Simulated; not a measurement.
Mn₃Si: frozen-core PAW against all-electron methods

```yaml
crystal:
  lattice:
    - [0.00000, 2.86100, 2.86100]
    - [2.86100, 0.00000, 2.86100]
    - [2.86100, 2.86100, 0.00000]
  atoms:
    - { symbol: Mn, position: [0.50000, 0.50000, 0.50000] }
    - { symbol: Mn, position: [0.25000, 0.25000, 0.25000] }
    - { symbol: Mn, position: [0.75000, 0.75000, 0.75000] }
    - { symbol: Si, position: [0.00000, 0.00000, 0.00000] }
```

Atoms are numbered in the order listed.

The cell comes from COD entry 9015794, which wasn't checked; take it as a given geometry.

The magnetic state is the one reached from the start moments; no search over orders was made, so it needn't be the ground state.

Levels of theory: DFT, PBE, PAW with the program's default frozen-core files, scalar-relativistic; DFT, PBE, all-electron PAW with datasets made for the crystal, scalar-relativistic; DFT, PBE, all-electron LAPW, scalar-relativistic.

For PAW: a Γ-centred 11×11×11 k mesh, Fermi–Dirac smearing of 0.03 eV, cutoff 420 eV, spin-polarised from start moments Mn1 4, Mn2 4, Mn3 4 μB. The crystal-made all-electron datasets (AE datasets) take a cutoff of 320 eV at this cell. LAPW targets a basis error of 1 meV/atom. The runs share mesh, smearing and spin set-up. Plane-wave (PAW) pressures include the program's estimate of the Pulay term.

Stress and pressure are positive in compression.

Levels count from the Fermi level.

| quantity | PAW | AE datasets | LAPW |
| --- | --- | --- | --- |
| pressure (GPa) | -8.07 | -8.08 | -8.08 |
| moment of the cell (μB) | 1.003 | 1.003 | 1.003 |
| highest filled spin-up level at L (eV) | -0.298 | -0.306 | -0.306 |
| lowest empty spin-up level at L (eV) | 0.549 | 0.544 | 0.544 |
| highest filled spin-up level at X (eV) | -0.146 | -0.144 | -0.144 |
| lowest empty spin-up level at X (eV) | 0.156 | 0.154 | 0.154 |
| highest filled spin-up level at Γ (eV) | -0.147 | -0.160 | -0.160 |
| lowest empty spin-up level at Γ (eV) | 0.789 | 0.793 | 0.793 |

PAW's pressure differs from the LAPW value by about 0.01 GPa or less.

Timing: 3 timed runs behind this (inputs of 4 atoms) took 70 s to 2.6 min of wall time each, on one thread (processor not recorded). The program was a development build.
